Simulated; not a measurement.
A calculation with the program of MnSe (ASE script, Cartesian positions):

File run.py:

```python
import json

import ase.io
import numpy as np

import dft as az

atoms = ase.io.read("MnSe.xyz")
atoms.set_initial_magnetic_moments([0.0, 4.0])

calculation = (
    az.Crystal.from_ase(atoms)
    .calculation()
    .kpoints(6, 6, 6)
    .functional("rpbe")
    .pseudopotentials(kind="paw")
    .hubbard("Mn", "d", u_eff=2.0)
    .spin("collinear")
    .occupations(method="methfessel_paxton", width=0.05)
    .forces()
    .stress()
    .band_table(publish=True)
)
outcome = calculation.run(threads=2, events_out="events.jsonl")

report = outcome.report
for line in open("events.jsonl"):
    event = json.loads(line)
    if event["event"] == "scf_iter":
        d = event["data"]
        print(f"SCF {d['iter']:3d}  HF = {d['harris_foulkes_ev']:.6f} eV  dr2 = {d['dr2_ev']:.2e} eV")
    elif event["event"] in ("relax_step", "md_step"):
        d = event["data"]
        print(f"{event['event']} {d['step']:3d}  E = {d['lagrangian_ev']:.6f} eV")
np.set_printoptions(precision=5, suppress=True, linewidth=110)
print("converged:", report["converged"], "after", report["n_iterations"], "iterations")
print(f"free energy {report['free_energy_ev']:.6f} eV, Fermi level {report['fermi_energy_ev']:.4f} eV")
for key in ("band_edges_ev", "magnetization_mub", "site_moments_mub", "site_moments_nc_mub", "forces_ev_ang",
                "stress_gpa"):
    if report.get(key) is not None:
        print(key, np.array(report[key]), sep="\n")
```

File MnSe.xyz:

```xyz
2
Lattice="0.0323970000 2.8913120000 2.8633760000 2.9166470000 -0.0429710000 2.9387440000 2.8884820000 2.9385150000 -0.0148060000" Properties=species:S:1:pos:R:3 pbc="T T T"
Se     4.3781445000      4.3401420000      4.3404855000
Mn     0.0000000000      0.0000000000      0.0000000000
```

Potentials or basis: built-in PAW.

Launch:

```bash
$ python run.py
```

The cell isn't the ideal one: cell strained at random at fixed volume.

**Question.** Write the same calculation in another form: native input, structure typed inline.

**Answer.** As run:

input.yaml

```yaml
crystal:
  lattice:
    - [0.032397, 2.891312, 2.863376]
    - [2.916647, -0.042971, 2.938744]
    - [2.888482, 2.938515, -0.014806]
  atoms:
    - { symbol: Se, position: [0.75, 0.75, 0.75] }
    - { symbol: Mn, position: [0.0, 0.0, 0.0], spin: 4.0 }
hamiltonian:
  xc: rpbe
  pseudopotentials: { kind: paw }
  hubbard: { sites: [{ species: Mn, l: d, u_eff: 2.0 }] }
magnetization:
  spin_polarized: true
kpoints:
  mp_grid: { grid: [6, 6, 6] }
scf:
  occupations: { method: methfessel_paxton, width: 0.05 }
output:
  forces: true
  stress: true
  eigenvalues: true
```

Potentials or basis: built-in PAW.

Command:

```bash
$ dft run input.yaml --threads 2 --pin off --max-ram 5120MiB --backend cpu --events-out ev --progress --plain --runs-dir out
```

Both were run:

|  | ASE script, Cartesian positions | native input, structure typed inline |
| --- | --- | --- |
| Pressure | 7.3 GPa | 7.3 GPa |
| Largest force | 0.334 eV/Å | 0.334 eV/Å |
| Band gap on the k mesh | 0.61 eV, indirect (least direct gap 0.70 eV) | 0.61 eV, indirect (least direct gap 0.70 eV) |
| Net moment | 5.00 μB per cell | 5.00 μB per cell |
| Absolute moment | 5.00 μB per cell | 5.00 μB per cell |
| Site moments | Se +0.05; Mn +4.33 μB | Se +0.05; Mn +4.33 μB |

Keys that steer only the numerical path or the files written may differ.

Caveat: the magnetic or orbital state may not be the lowest; a cell with one magnetic atom can't hold antiferromagnetic order, which such compounds often take; the PAW data sets come from PBE, with cores solved anew for the run's functional, which leaves a small shift of forces and pressure.

Of two timed runs behind this (RPBE+U single point; inputs of 2 atoms), the shorter took 15 s of wall time and the longer 16 s, on 2 threads of Arm Neoverse V2. The hosts were shared, so the times are rough. The program was a development build.
